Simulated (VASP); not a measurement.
# Li2Se (Fm-3m) in VASP: further runs

One crystal, Li2Se, is run at these levels: RPBE, revPBE, BLYP, PBE; tasks: relaxation of cell and atoms, single point.

All numbers are computed with VASP 6.6.1; they aren't measurements. Logs are shortened: lines on timing, memory, paths and dates and some standing lists are left out, and cuts for length are marked.

## Step 1: Starting point

The structure is cubic, space group Fm-3m (No. 225). Conventional cell: a = 6.005 Å, b = 6.005 Å, c = 6.005 Å, α = 90.00°, β = 90.00°, γ = 90.00°. Se (site symmetry m-3m) is surrounded by 8 Li at 2.60 Å. Around Li (site symmetry -43m) lie 4 Se at 2.60 Å.

## Step 2: Relaxation of cell and atoms, RPBE

Contents of INCAR:

```
SYSTEM = Li2Se
ALGO = Normal
EDIFF = 1E-7
EDIFFG = -0.01
ENCUT = 600
GGA = RP
IBRION = 2
ISIF = 3
ISMEAR = -1
LASPH = .True.
LCHARG = .False.
LREAL = .False.
LWAVE = .False.
NELM = 60
NSW = 60
PREC = Accurate
SIGMA = 0.05
```

Contents of KPOINTS:

```
k-points
0
Gamma
  8 8 8
  0 0 0
```

Contents of POSCAR:

```
Li2Se
1.0
    0.0000000000      3.0025000000      3.0025000000
    3.0025000000      0.0000000000      3.0025000000
    3.0025000000      3.0025000000      0.0000000000
Se Li
1 2
Direct
    0.0000000000      0.0000000000      0.0000000000
    0.7500000000      0.7500000000      0.7500000000
    0.2500000000      0.2500000000      0.2500000000
```

Potentials or basis: VASP PAW PBE potentials, release 64 (Se, Li_sv).

Run with:

```console
> cat potpaw_PBE.64/Se/POTCAR potpaw_PBE.64/Li_sv/POTCAR > POTCAR
> mpirun -np 1 vasp_std > vasp.out
```

OUTCAR:

```text
SYSTEM = Li2Se
   EDIFF = 1E-7
   EDIFFG = -0.01
   ENCUT = 600
   GGA = RP
   IBRION = 2
   ISIF = 3
   ISMEAR = -1
   LASPH = .True.
   LREAL = .False.
   NELM = 60
   NSW = 60
   PREC = Accurate

 ion  position               nearest neighbor table
   1  0.000  0.000  0.000-   2 2.60   3 2.60   2 2.60   2 2.60   2 2.60   3 2.60   3 2.60   3 2.60

   2  0.750  0.750  0.750-   1 2.60   1 2.60   1 2.60   1 2.60
   3  0.250  0.250  0.250-   1 2.60   1 2.60   1 2.60   1 2.60

  LATTYP: Found a face centered cubic cell.
 ALAT       =     6.0050000000

  Lattice vectors:

 A1 = (   0.0000000000,   3.0025000000,   3.0025000000)
 A2 = (   3.0025000000,   0.0000000000,   3.0025000000)
 A3 = (   3.0025000000,   3.0025000000,   0.0000000000)

Analysis of symmetry for initial positions (statically):
=====================================================================
 Subroutine PRICEL returns:
 Original cell was already a primitive cell.

 Routine SETGRP: Setting up the symmetry group for a
 face centered cubic supercell.

 Subroutine GETGRP returns: Found 48 space group operations
 (whereof 48 operations were pure point group operations)
 out of a pool of 48 trial point group operations.

The static configuration has the point symmetry O_h .

Analysis of symmetry for dynamics (positions and initial velocities):
=====================================================================
 Subroutine PRICEL returns:
 Original cell was already a primitive cell.

 Routine SETGRP: Setting up the symmetry group for a
 face centered cubic supercell.

 Subroutine GETGRP returns: Found 48 space group operations
 (whereof 48 operations were pure point group operations)
 out of a pool of 48 trial point group operations.

The dynamic configuration has the point symmetry O_h .

 Subroutine INISYM returns: Found 48 space group operations
 (whereof 48 operations are pure point group operations),
 and found     1 'primitive' translations

----------------------------------------------------------------------------------------

                                     Primitive cell

  volume of cell :      54.1351

  direct lattice vectors                    reciprocal lattice vectors
     0.000000000  3.002500000  3.002500000    -0.166527893  0.166527893  0.166527893
     3.002500000  0.000000000  3.002500000     0.166527893 -0.166527893  0.166527893
     3.002500000  3.002500000  0.000000000     0.166527893  0.166527893 -0.166527893

  length of vectors
     4.246176221  4.246176221  4.246176221     0.288434772  0.288434772  0.288434772

  position of ions in fractional coordinates (direct lattice)
     0.000000000  0.000000000  0.000000000
     0.750000000  0.750000000  0.750000000
     0.250000000  0.250000000  0.250000000

  ion indices of the primitive-cell ions
   primitive index   ion index
                 1           1
                 2           2
                 3           3

----------------------------------------------------------------------------------------

 KPOINTS: k-points

Automatic generation of k-mesh.
 Grid dimensions read from file:
 generate k-points for:    8    8    8

 Generating k-lattice:

  Cartesian coordinates                     Fractional coordinates (reciprocal lattice)
    -0.020815987  0.020815987  0.020815987     0.125000000  0.000000000  0.000000000
     0.020815987 -0.020815987  0.020815987     0.000000000  0.125000000  0.000000000
     0.020815987  0.020815987 -0.020815987     0.000000000  0.000000000  0.125000000

  Length of vectors
     0.036054347  0.036054347  0.036054347

  Shift w.r.t. Gamma in fractional coordinates (k-lattice)
     0.000000000  0.000000000  0.000000000

 Subroutine IBZKPT returns following result:
 ===========================================

 Found     29 irreducible k-points:

 Following reciprocal coordinates:
            Coordinates               Weight
  0.000000  0.000000  0.000000      1.000000
  0.125000  0.000000  0.000000      8.000000
  0.250000  0.000000  0.000000      8.000000
  0.375000  0.000000  0.000000      8.000000
  0.500000  0.000000  0.000000      4.000000
  0.125000  0.125000  0.000000      6.000000
[... 16 lines left out ...]
  0.500000  0.250000  0.125000     48.000000
 -0.375000  0.250000  0.125000     24.000000
 [... further k-points ...]
   k-points           NKPTS =     29   k-points in BZ     NKDIM =     29   number of bands    NBANDS=     10
   number of dos      NEDOS =    301   number of ions     NIONS =      3
   total plane-waves  NPLWV =  46656
   dimension x,y,z NGX =    36 NGY =   36 NGZ =   36
   dimension x,y,z NGXF=    72 NGYF=   72 NGZF=   72
   ions per type =               1   2
   NGX,Y,Z   is equivalent  to a cutoff of  14.09, 14.09, 14.09 a.u.
   NGXF,Y,Z  is equivalent  to a cutoff of  28.19, 28.19, 28.19 a.u.
 SYSTEM =  Li2Se
   PREC   = accura    normal or accurate (medium, high low for compatibility)
   ISTART =      0    job   : 0-new  1-cont  2-samecut
   ICHARG =      2    charge: 1-file 2-atom 10-const
   ISPIN  =      1    spin polarized calculation?
   LNONCOLLINEAR =      F non collinear calculations
   LSORBIT =      F    spin-orbit coupling
   LASPH  =      T    aspherical Exc in radial PAW
   ENCUT  =  600.0 eV  44.10 Ry    6.64 a.u.   8.48  8.48  8.48*2*pi/ulx,y,z
   NELM   =     60;   NELMIN=  2; NELMDL= -5     # of ELM steps
   EDIFF  = 0.1E-06   stopping-criterion for ELM
   LREAL  =      F    real-space projection
   EDIFFG = -.1E-01   stopping-criterion for IOM
   NSW    =     60    number of steps for IOM
   IBRION =      2    ionic relax: 0-MD 1-quasi-New 2-CG
   NFREE  =      1    steps in history (QN), initial steepest desc. (CG)
   ISIF   =      3    stress and relaxation
   ISYM   =      2    0-nonsym 1-usesym 2-fastsym
   POTIM  = 0.5000    time-step for ionic-motion
   TEBEG  =    0.0;   TEEND  =   0.0 temperature during run
   PSTRESS=    0.0 pullay stress
   NELECT =      12.0000    total number of electrons
   NUPDOWN=      -1.0000    fix difference up-down
   EMIN   =  10.00;   EMAX   =-10.00  energy-range for DOS
   EFERMI =   0.00;   METHOD = LEGACY
   ISMEAR =    -1;   SIGMA  =   0.05  broadening in eV -4-tet -1-fermi 0-gaus
   EFERMI_NEDOS =   21; number of points for ismear=-14 and -15
   IALGO  =     38    algorithm
   IMIX   =      4    mixing-type and parameters
     AMIX     =   0.40;   BMIX     =  1.00
     AMIX_MAG =   1.60;   BMIX_MAG =  1.00
  volume/ion in A,a.u.               =      18.05       121.77
  Fermi-wavevector in a.u.,A,eV,Ry     =   0.990776  1.872296 13.355989  0.981637
  Thomas-Fermi vector in A             =   2.122471
   LORBIT       =      0    0 simple, 1 ext, 2 COOP (PROOUT), +10 PAW based schemes
   GGA     = RP    functional components
   LHFCALC =     F    Hartree Fock is set to
   AEXX    =    0.0000 exact exchange contribution
   IVDW    =     0    specifies the selected vdW correction
   LEPSILON=     F    determine dielectric tensor
   LRPA    =     F    only Hartree local field effects (RPA)
 conjugate gradient relaxation of ions
 non-spin polarized calculation
  energy-cutoff  :      600.00
  volume of cell :       54.14
 maximum number of plane-waves:      1832
 NGX is ok and might be reduce to    36
   NGX = 17   NGY = 17   NGZ = 17

--------------------------------------- Ionic step        1  -------------------------------------------

 number of electron      11.9999992 magnetization

 Free energy of the ion-electron system (eV)
  ---------------------------------------------------
  ext. energy  EPLUGINS =         0.00000000
  ---------------------------------------------------
  free energy    TOTEN  =       -10.58005421 eV

  energy without entropy =      -10.58005421  energy(sigma->0) =      -10.58005421

------------------------ aborting loop because EDIFF is reached ----------------------------------------

  FORCE on cell =-STRESS in cart. coord.  units (eV):
  Direction    XX          YY          ZZ          XY          YZ          ZX
  --------------------------------------------------------------------------------------
  -------------------------------------------------------------------------------------
  Total        0.4127721      0.4127721      0.4127721      0.0000000      0.0000000      0.0000000
  in kB       12.2163604     12.2163604     12.2163604      0.0000000      0.0000000      0.0000000
  external PRESSURE =      12.2163604 kB  Pullay stress =       0.0000000 kB

 VOLUME and BASIS-vectors are now :
 -----------------------------------------------------------------------------
  energy-cutoff  :      600.00
  volume of cell :       54.14
      direct lattice vectors                 reciprocal lattice vectors
     0.000000000  3.002500000  3.002500000    -0.166527893  0.166527893  0.166527893
     3.002500000  0.000000000  3.002500000     0.166527893 -0.166527893  0.166527893
     3.002500000  3.002500000  0.000000000     0.166527893  0.166527893 -0.166527893
[... 38 lines left out ...]
 POSITION                                       TOTAL-FORCE (eV/Angst)
 -----------------------------------------------------------------------------------
      3.02243      3.02243     -0.00000        -0.000000     -0.000000     -0.000000
      4.53364      4.53364      4.53364         0.000000      0.000000      0.000000
      1.51121      1.51121      1.51121        -0.000000     -0.000000     -0.000000
 -----------------------------------------------------------------------------------
    total drift:                                0.000000      0.000000      0.000000

  FREE ENERGIE OF THE ION-ELECTRON SYSTEM (eV)
  ---------------------------------------------------
  free  energy   TOTEN  =       -10.5859566179 eV

  energy  without entropy=      -10.5859566179  energy(sigma->0) =      -10.58595662

--------------------------------------- Ionic step        3  -------------------------------------------

 number of electron      11.9999993 magnetization

 Free energy of the ion-electron system (eV)
  ---------------------------------------------------
  ext. energy  EPLUGINS =         0.00000000
  ---------------------------------------------------
  free energy    TOTEN  =       -10.58746210 eV

  energy without entropy =      -10.58746210  energy(sigma->0) =      -10.58746210

 E-fermi :   1.9122     XC(G=0):  -7.9746

 val. band max:        0.8845036218   @ k =   0.0000   0.0000   0.0000
 cond. band min:       4.0315482326   @ k =   0.5000   0.5000   0.0000
 fundamental gap:      3.1470446108
 Fermi energy:         1.9122465021

 k-point     1 :       0.0000    0.0000    0.0000
  band No.  band energies     occupation
      1     -44.1292      2.00000
      2     -44.1098      2.00000
      3     -10.3656      2.00000
      4       0.8845      2.00000
      5       0.8845      2.00000
      6       0.8845      2.00000
      7       4.2940      0.00000
      8       6.5798      0.00000
      9       6.5799      0.00000
     10       6.5799      0.00000

 k-point     2 :       0.1250    0.0000    0.0000
  band No.  band energies     occupation
      1     -44.1285      2.00000
      2     -44.1106      2.00000
      3     -10.3207      2.00000
      4       0.2776      2.00000
      5       0.7994      2.00000
      6       0.7994      2.00000
      7       4.7684      0.00000
      8       6.7993      0.00000
      9       6.7993      0.00000
     10       6.9098      0.00000
[... 274 lines left out ...]
 k-point    24 :      -0.3750    0.2500    0.1250
  band No.  band energies     occupation
      1     -44.1191      2.00000
      2     -44.1191      2.00000
      3      -9.9773      2.00000
      4      -1.5705      2.00000
      5      -0.3441      2.00000
      6       0.0206      2.00000
      7       6.3694      0.00000
      8       6.6456      0.00000
      9       8.5079      0.00000
     10       9.1995      0.00000

 [... further k-points ...]

------------------------ aborting loop because EDIFF is reached ----------------------------------------

  FORCE on cell =-STRESS in cart. coord.  units (eV):
  Direction    XX          YY          ZZ          XY          YZ          ZX
  --------------------------------------------------------------------------------------
  -------------------------------------------------------------------------------------
  Total       -0.0106804     -0.0106804     -0.0106804      0.0000000      0.0000000     -0.0000000
  in kB       -0.3045019     -0.3045019     -0.3045019      0.0000000      0.0000000     -0.0000000
  external PRESSURE =      -0.3045019 kB  Pullay stress =       0.0000000 kB

 VOLUME and BASIS-vectors are now :
 -----------------------------------------------------------------------------
  energy-cutoff  :      600.00
  volume of cell :       56.20
      direct lattice vectors                 reciprocal lattice vectors
     0.000000000  3.040132652  3.040132652    -0.164466508  0.164466508  0.164466508
     3.040132652  0.000000000  3.040132652     0.164466508 -0.164466508  0.164466508
     3.040132652  3.040132652 -0.000000000     0.164466508  0.164466508 -0.164466508

 POSITION                                       TOTAL-FORCE (eV/Angst)
 -----------------------------------------------------------------------------------
      0.00000      0.00000      0.00000        -0.000000      0.000000     -0.000000
      4.56020      4.56020      4.56020        -0.000000     -0.000000     -0.000000
      1.52007      1.52007      1.52007         0.000000      0.000000      0.000000
 -----------------------------------------------------------------------------------
    total drift:                                0.000000      0.000000      0.000000

  FREE ENERGIE OF THE ION-ELECTRON SYSTEM (eV)
  ---------------------------------------------------
  free  energy   TOTEN  =       -10.5874621049 eV

  energy  without entropy=      -10.5874621048  energy(sigma->0) =      -10.58746210

 reached required accuracy - stopping structural energy minimisation
```

Wall time 44 s (1 thread of Intel Xeon Platinum 8375C at 2.90GHz (Ice Lake), shared host); peak memory 0.22 GiB.

What came out:

```yaml
Free_energy: -10.5875 eV
Relaxed_volume: 18.73 Å³/atom
Relaxed_cell: a = 4.299 Å, b = 4.299 Å, c = 4.299 Å, α = 60.00°, β = 60.00°, γ = 60.00°
Space_group_after_relaxing_to_0.05_Å: Fm-3m (No. 225)
Energy_gained_by_relaxing: 2.5 meV/atom
Ionic_steps: 3
Pressure_after_relaxing: 0.0 GPa
Band_gap_on_the_k_mesh: 3.15 eV, indirect (least direct gap 3.41 eV)
```

The path:
```tsv
step	energy change (eV)	largest force (eV/Å)	pressure (GPa)	volume (Å³)
1	0.0000	0.0000	1.22	54.14
2	-0.0059	0.0000	0.53	55.22
3	-0.0074	0.0000	-0.03	56.20
```

Final structure:
```
Se Li
1.0
     0.00000    3.04013    3.04013
     3.04013    0.00000    3.04013
     3.04013    3.04013    0.00000
Se Li
1 2
Cartesian
  0.0000 0.0000 0.0000
  4.5602 4.5602 4.5602
  1.5201 1.5201 1.5201
```

Caveat: the cutoff is under 1.25 times the usual one of these potentials, so pressure, stress and relaxed cells hold a basis-set (Pulay) error; the PAW data sets were made with another functional, which shifts forces and pressure a little. Zero-point motion and thermal expansion aren't in these numbers.

(Continued in part 2 of 2.)
